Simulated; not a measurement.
Runs of the program on FeO2. It takes space group R-3m (No. 166, trigonal). The conventional cell has a = 2.992 Å, b = 2.992 Å, c = 14.763 Å, α = 90.00°, β = 90.00°, γ = 120.00°. Fe (site symmetry -3m) has 6 O at 1.98 Å as nearest neighbours. O (site symmetry 3m) is surrounded by 3 Fe at 1.98 Å. The cell comes from a database or a generator and needn't be the stable form of this composition.

| spin | fixed moment (μB) | k mesh | gap on the mesh (eV) | pressure (GPa) | moment (μB) | largest force (eV/Å) |
| --- | --- | --- | --- | --- | --- | --- |
| off | - | 10 × 10 × 10 | none | -28.4 | - | 2.12 |
| collinear, ferromagnetic start | - | 10 × 10 × 10 | none | (b) | 2.00 | 1.64 |
| collinear, ferromagnetic start | 0.8 | 9 × 9 × 9 | - | (a) | 0.80 | 1.99 |
| collinear, ferromagnetic start | 6.0 | 9 × 9 × 9 | - | 10.1 | 6.00 | 0.44 |
| collinear, program default start | 0.0 | 9 × 9 × 9 | - | -28.4 | 0.00 | 2.11 |

Alike in all rows: task single point; level PBEsol; potentials or basis built-in PAW; cell as given; cutoff (eV) 420; smearing fermi-dirac 0.05 eV.

Question: Estimate the missing entries.

Answer: (a) -27.5; (b) -24.6.

Caveats: the PAW data sets come from PBE, with cores solved anew for the run's functional, which leaves a small shift of forces and pressure; forces of over 1 eV/Å show positions far from the minimum, so gaps and moduli don't describe the material at rest (some runs); a cell with one magnetic atom can't hold antiferromagnetic order, which such compounds often take (some runs); the total moment is fixed, so each spin has its own Fermi level (some runs); the thresholds are loose for stress (some runs); the pressure on the cell as given is tens of GPa (some runs); semilocal functionals often make such compounds metallic where correlation or magnetic order opens a gap, which also shifts bond lengths (some runs).

A gap of «none» marks a metal or a gap under the smearing width.

Cost: 5 timed runs behind this (PBEsol single point; inputs of 3 atoms) needed 4.8 to 15 s of wall time each (median 11 s), on 2 threads of Intel Xeon at 2.5 GHz (Skylake/Cascade Lake). Launch command: `dft run input.yaml --threads 2 --pin off --max-ram 5632MiB --backend cpu --events-out ev --progress --plain --runs-dir out`. The hosts were shared with other jobs. The program was a development build.
